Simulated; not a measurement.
Input and command of a calculation (plane waves; scalar-relativistic PAW potentials unless the input names others):

```yaml
crystal:
  lattice:
    - [2.7083818848, -8.7e-09, 0.0002863346]
    - [-1.35419095, 2.3455275285, 0.0]
    - [13.5442741553, 7.8197903296, 22.3335775852]
  atoms:
    - { symbol: Ir, position: [0.5096901815, 0.2548450908, 0.0235591311] }
    - { symbol: Ir, position: [0.5278300322, 0.2639150161, 0.1208302664] }
    - { symbol: Ir, position: [0.5327783669, 0.2663891835, 0.220083245] }
    - { symbol: Ir, position: [0.5377267016, 0.2688633508, 0.3193362236] }
    - { symbol: Ir, position: [0.5558665523, 0.2779332761, 0.4166073589] }
    - { symbol: Pd, position: [0.5542965003, 0.2771482502, 0.5167938231] }
    - { symbol: Pd, position: [0.544176211, 0.2720881055, 0.618362549] }
    - { symbol: Pd, position: [0.5327783669, 0.2663891835, 0.720083245] }
    - { symbol: Pd, position: [0.5213805228, 0.2606902614, 0.821803941] }
    - { symbol: Pd, position: [0.5112602335, 0.2556301168, 0.9233726669] }
basis:
  ecutwfc: 420
kpoints:
  mp_grid: { grid: [15, 15, 2] }
hamiltonian:
  xc: pbesol
scf:
  occupations: { method: tetrahedron_uncorrected }
output:
  forces: true
  eigenvalues: true
  stress: true
```

```bash
dft run input.yaml --threads 2 --pin off --max-ram 5120MiB --backend cpu --events-out ev --progress --plain --runs-dir out
```

Abridged log:
```
Basis set: ecut = 420 eV, 2805 PW (Γ), exchange–correlation on 40×40×384 points (8 copies of the dense FFT grid, shifted against one another)
Bands: 105, of which v1, the nominal top of the filled ones, is band 88 counted from 1 (87 counted from 0)
Symmetry: 4 space group operations
k-points: 128 of 450
SCF iter   1: F=—  HF=-93528.295296 eV  |F-HF|=—  |Δ(HF+E_count)|=         —  Δρ=1.89e-2  dr2=1.86e1  ethr=1.77e-3  ⟨swp⟩=5.8  Hψ=43927  notcnv=0  defer=733
SCF iter   2: F=—  HF=-93528.266908 eV  |F-HF|=—  |Δ(HF+E_count)|=   2.84e-2  Δρ=2.66e-2  dr2=8.10e0  ethr=1.77e-3  ⟨swp⟩=1.4  Hψ=15605  notcnv=0  defer=725
SCF iter   3: F=—  HF=-93528.187749 eV  |F-HF|=—  |Δ(HF+E_count)|=   7.92e-2  Δρ=6.49e-3  dr2=2.12e-1  ethr=1.77e-3  ⟨swp⟩=1.0  Hψ=12352  notcnv=0  defer=725
SCF iter   4: F=—  HF=-93528.176076 eV  |F-HF|=—  |Δ(HF+E_count)|=   1.17e-2  Δρ=4.01e-3  dr2=3.39e-1  ethr=1.21e-4  ⟨swp⟩=2.0  Hψ=13414  notcnv=0  defer=1097
SCF iter   5: F=—  HF=-93528.170234 eV  |F-HF|=—  |Δ(HF+E_count)|=   5.84e-3  Δρ=2.35e-3  dr2=6.84e-2  ethr=1.21e-4  ⟨swp⟩=1.2  Hψ=12553  notcnv=0  defer=1097
SCF iter   6: F=—  HF=-93528.168726 eV  |F-HF|=—  |Δ(HF+E_count)|=   1.51e-3  Δρ=1.56e-3  dr2=4.84e-2  ethr=3.91e-5  ⟨swp⟩=1.1  Hψ=12781  notcnv=0  defer=1096
SCF iter   7: F=—  HF=-93528.167834 eV  |F-HF|=—  |Δ(HF+E_count)|=   8.91e-4  Δρ=6.92e-4  dr2=1.62e-2  ethr=2.77e-5  ⟨swp⟩=1.0  Hψ=12460  notcnv=0  defer=1096
SCF iter   8: F=—  HF=-93528.167736 eV  |F-HF|=—  |Δ(HF+E_count)|=   9.86e-5  Δρ=3.38e-4  dr2=1.41e-3  ethr=9.28e-6  ⟨swp⟩=1.0  Hψ=12862  notcnv=0  defer=1093
SCF iter   9: F=—  HF=-93528.167747 eV  |F-HF|=—  |Δ(HF+E_count)|=   1.10e-5  Δρ=1.60e-4  dr2=5.07e-4  ethr=8.06e-7  ⟨swp⟩=1.0  Hψ=12432  notcnv=0  defer=1093
SCF iter  10: F=—  HF=-93528.167741 eV  |F-HF|=—  |Δ(HF+E_count)|=   5.60e-6  Δρ=7.10e-5  dr2=1.17e-4  ethr=2.90e-7  ⟨swp⟩=1.0  Hψ=12454  notcnv=0  defer=1089
SCF iter  11: F=—  HF=-93528.167740 eV  |F-HF|=—  |Δ(HF+E_count)|=   1.42e-6  Δρ=2.94e-5  dr2=1.84e-5  ethr=6.67e-8  ⟨swp⟩=1.0  Hψ=12351  notcnv=0  defer=1089
SCF iter  12: F=—  HF=-93528.167724 eV  |F-HF|=—  |Δ(HF+E_count)|=   1.61e-5  Δρ=3.42e-6  dr2=3.73e-8  ethr=5.71e-11  ⟨swp⟩=6.6  Hψ=52097  notcnv=0
SCF iter  13: F=-93528.167724 eV  HF=-93528.167724 eV  |F-HF|=3.25e-8  |Δ(HF+E_count)|=  9.31e-10  Δρ=2.01e-6  dr2=3.34e-8  ethr=2.13e-11  ⟨swp⟩=2.0  Hψ=33020  notcnv=0
SCF 1 converged in 13 iterations: F = -93528.167724 eV  dr2 = 3.34e-8
SCF converged after 13 iterations
Free energy (F): -93528.167724 eV
Harris-Foulkes:  -93528.167724 eV  (|F-HF|=3.25e-8)
Internal energy: -93528.167273 eV  (E = F + TS)
E sigma→0 (E₀):  -93528.167724 eV
Entropy (-TS):   -0.000451 eV (-0.045 meV/atom)
Fermi energy:    23.143395 eV
--- Forces (eV/Å), atoms counted from 1 ---
  atom   1  Ir    -0.00170785    -0.00098602    -0.02003245
  atom   2  Ir     0.00224687     0.00129723     0.02629268
  atom   3  Ir     0.00000000     0.00000000     0.00000000
  atom   4  Ir    -0.00224687    -0.00129723    -0.02629268
  atom   5  Ir     0.00170785     0.00098602     0.02003245
  atom   6  Pd    -0.00007100    -0.00004099     0.00535726
  atom   7  Pd    -0.00055897    -0.00032272     0.02338568
  atom   8  Pd     0.00000000     0.00000000     0.00000000
  atom   9  Pd     0.00055897     0.00032272    -0.02338568
  atom  10  Pd     0.00007100     0.00004099    -0.00535726
--- Stress (GPa, compression-positive) ---
        2.857603      -0.021689       0.005952
       -0.021689       2.882647       0.003436
        0.005952       0.003436      -0.098338
  P = ⅓ Tr σ = 1.8806 GPa (18.806 kbar)
```

Apart from outputs, empty bands and the relaxation, which only the reference makes, the input differs from a reference run on usual settings in scf.occupations.width: 0.1 → not typed; scf.occupations.method: "gaussian" → "tetrahedron_uncorrected". The reference, at the same geometry, ended its own course with pressure 1.66 GPa, largest force 0.003 eV/Å, no gap on the mesh. This run converged in 13 SCF iterations with an energy at zero smearing 15.10 meV/atom above the reference's, pressure 1.88 GPa, largest force 0.026 eV/Å, no gap on the mesh.

Time: 67 s on 2 threads of Arm Neoverse V1, with other jobs on the host, peak memory 1.3 GiB.